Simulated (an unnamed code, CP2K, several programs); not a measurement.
Energy against volume for SrAlGeH (P3m1) from a database of computed structures, at fixed shape and fractional coordinates, computed by several methods (PBE and r2SCAN, where shown, with plane waves in the unnamed code); the cell shown is that of r2SCAN. With free coordinates or axes held, a curve is too stiff, and on another method's shape its minimum isn't the method's own volume. The symmetry is P3m1 (No. 156, trigonal); a = 4.241 Å, c = 4.983 Å in the conventional setting, 19.41 Å³ an atom. Sr is surrounded by 3 H at 2.51 Å and 6 Ge at 3.29–3.71 Å; Al is surrounded by 1 H at 1.73 Å and 3 Ge at 2.50 Å; Ge is surrounded by 3 Al at 2.50 Å and 6 Sr at 3.29–3.71 Å; H is surrounded by 1 Al at 1.73 Å and 3 Sr at 2.51 Å. The values are computed, spin-unpolarised, and not measurements. Energies count from each curve's lowest point; fits are third-order Birch-Murnaghan.

```cif
data_structure
_symmetry_space_group_name_H-M 'P3m1'
_symmetry_Int_Tables_number 156
_cell_length_a 4.2413
_cell_length_b 4.2413
_cell_length_c 4.9830
_cell_angle_alpha 90.000
_cell_angle_beta 90.000
_cell_angle_gamma 120.000
_cell_volume 77.63
loop_
_atom_site_label
_atom_site_type_symbol
_atom_site_symmetry_multiplicity
_atom_site_Wyckoff_symbol
_atom_site_fract_x
_atom_site_fract_y
_atom_site_fract_z
_atom_site_occupancy
Sr1 Sr 1 b 0.33333 0.66667 0.00022 1
Al1 Al 1 a 0.00000 0.00000 0.45797 1
Ge1 Ge 1 c 0.66667 0.33333 0.55988 1
H1 H 1 a 0.00000 0.00000 0.11113 1
```

PBE/SZV (CP2K), on the shape of the cell shown:
```tsv
V (Å³/atom)	E (meV/atom)
17.078	199.17
18.243	93.27
19.407	32.06
20.571	3.88
21.736	0.00
```
V₀ = 21.36 Å³ an atom and B₀ = 50 GPa. The lowest point lies at an end of the range, so the fit is barely bracketed.

Q: PBE, on the shape of its own relaxed cell, gives
```csv
V (Å³/atom),E (meV/atom)
18.456,13.46
19.045,3.18
19.634,0.00
20.223,2.89
20.812,10.97
```
What equilibrium volume and bulk modulus follow?

A: V₀ = 19.63 Å³ an atom and B₀ = 55 GPa.

r2SCAN, on the shape of its own relaxed cell:
```tsv
V (Å³/atom)	E (meV/atom)
18.243	14.64
18.825	3.49
19.407	0.00
19.989	3.08
20.571	11.80
```
V₀ = 19.41 Å³ an atom and B₀ = 60 GPa.

light PBE (260 eV and a coarse mesh), on the shape of the cell shown:
```csv
V (Å³/atom),E (meV/atom)
17.854,39.49
18.631,14.11
19.407,0.00
20.183,4.63
20.960,11.12
21.736,27.05
```
The points scatter about the fit by more than 0.3 meV an atom, since at so low a cutoff the number of plane waves jumps with the volume, so no fit is quoted.

Q: PBE/DZVP (CP2K), on the shape of the cell shown, gives
```csv
V (Å³/atom),E (meV/atom)
17.078,80.97
18.243,22.76
19.407,0.00
20.571,3.60
21.736,26.73
```
What equilibrium volume and bulk modulus follow?

A: V₀ = 19.80 Å³ an atom and B₀ = 55 GPa.

Wall times with 4 atoms in the input, where recorded: PBE single point in the unnamed code (11 runs), 0.82 to 2.5 s each; r2SCAN single point in the unnamed code (5 runs), 5.2 to 5.8 s each. They ran on 2 threads of Arm Neoverse V1. The hosts were shared, so the times are rough. The unnamed code was a development build.
